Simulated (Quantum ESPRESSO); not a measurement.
TlBr in Quantum ESPRESSO: the effect of exact exchange

Crystal: TlBr.

```
Tl Br
1.0
     3.98000    0.00000    0.00000
     0.00000    3.98000    0.00000
     0.00000    0.00000    3.98000
Tl Br
1 1
Cartesian
  0.0000 0.0000 0.0000
  1.9900 1.9900 1.9900
```

Alike in all runs:

* Program: Quantum ESPRESSO 7.5
* Task: single point
* Functional: r2SCAN-X
* Potentials or basis: SG15 PBE 1.2
* Cutoff: 844 eV
* Density cutoff: 3374 eV
* k mesh: 2 × 2 × 2
* Occupations: fixed
* Spin: no spin polarisation

Question: One run gave: gap on the mesh 2.95 eV. Which exact exchange did it use?
A. 0.15
B. 0.1
C. 0.05
D. 0.35
E. 0.5

Answer: A.

```tsv
exact exchange	gap on the mesh (eV)
0.05	2.46
0.1	2.70
0.15	2.95
0.25	3.43
0.35	3.92
0.5	4.65
```

Caveats: all runs use coarse meshes; the mesh is coarse for exact exchange, which widens gaps; spin-orbit coupling is left out, which as a rule narrows the gap of such compounds by several tenths of an eV.

A k mesh can miss the band edges.

Timing: 6 timed runs behind this (r2SCAN-X single point; inputs of 2 atoms) needed 41 to 54 s of wall time each (median 46 s), on 2 MPI ranks of Arm Neoverse V1. Launch command: `OMP_NUM_THREADS=1 mpirun -n 2 pw.x -in pw.in > pw.out`. The hosts were shared with other jobs.
